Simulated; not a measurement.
Relaxed sheet of SnS₂, cell area A = 11.631 Å²:

```
CELL_PARAMETERS angstrom
3.66478 0.00000 0.00000
-1.83239 3.17380 0.00000
0.00000 0.00000 31.91229
ATOMIC_POSITIONS crystal
S 0.33333 0.66667 0.45349
Sn 0.00000 0.00000 0.50000
S 0.66667 0.33333 0.54651
```

Method: DFT PBE+D3(BJ), scalar-relativistic, plane waves, PAW. Settings: cutoff 420 eV, Γ-centred mesh 9×9×1 on the computed 3-atom cell, Gaussian smearing of 0.02 eV; no spin polarisation. The sheet is isolated along c (Coulomb cut-off).

Under strain along x with y held, atoms relaxed, stress positive in compression; ΔE is the free energy at this smearing, of which the stress is the derivative:

```csv
strain (%),σxx (N/m),σyy (N/m),ΔE (meV/cell),thickness (Å)
-2,1.583,0.341,11.08,2.993
+2,-1.363,-0.345,10.28,2.942
```

(1) Which in-plane elastic constants follow from the stresses?

(2) Do the energies agree?

(3) The unstrained thickness between the outer atoms is 2.968 Å. How does it respond?

Answers

(1) Central differences over Δε = 0.04 give C11 = 73.6 N/m from the stress along the strain and C12 = 17.1 N/m from the stress across it. The sheet is hexagonal, so C22 = C11: Poisson's ratio is C12/C11 = 0.23, Young's modulus (C11² − C12²)/C11 = 70 N/m and the shear modulus (C11 − C12)/2 = 28.2 N/m.

(2) The second difference [ΔE(−ε) + ΔE(+ε)]/(A·ε²) = (11.08 + 10.28) meV/(11.631 Å² × 0.0004) × 16.02 N/m per eV/Å² = 73.6 N/m should equal C11 = 73.6 N/m; they differ by 0.1 %, so the two routes agree. The stress in compression and in tension differ in size because of the third-order constants.

(3) d ln t/dε = (2.942 − 2.993)/(2.968 × 0.04) = -0.43: the sheet thins as it is stretched, as its bonds turn towards the plane.

The sheet is moderately stiff in-plane, with a Young's modulus of 70 N/m, well below that of graphene. Its polar Sn-S bonds are weaker than graphene's carbon network, and its puckered S-Sn-S geometry lets part of an imposed strain go into changes of bond angle, which cost less than stretching. The thinning shows this, but it is smaller than rigid Sn-S bonds would require in the relaxed geometry, so the bonds must lengthen as well as tilt. The coefficient of -0.43 applies with the transverse width held; a sheet free to contract sideways would thin less under the same pull. The larger stress and energy in compression reflect the usual anharmonicity of bonding, in which repulsion rises faster on shortening than attraction does on stretching. Hexagonal symmetry makes the linear in-plane response isotropic, so the Young's modulus holds for any in-plane direction at small strain. These small in-plane deformations determine neither the bending rigidity nor the strain at which the sheet would fail.

Wall time of the runs with 3 atoms in the input, where recorded: PBE+D3(BJ) cell relaxation (2 runs), 7 to 28 s each on 1 to 2 threads; PBE+D3(BJ) relaxation (3 runs), 70 to 96 s each on one thread. They ran on Arm Neoverse V2 or Intel Xeon 6975P-C (Granite Rapids), where recorded. The times give a sense of scale, and aren't a controlled comparison. Some hosts were shared, so the times are rough. The program was a development build.
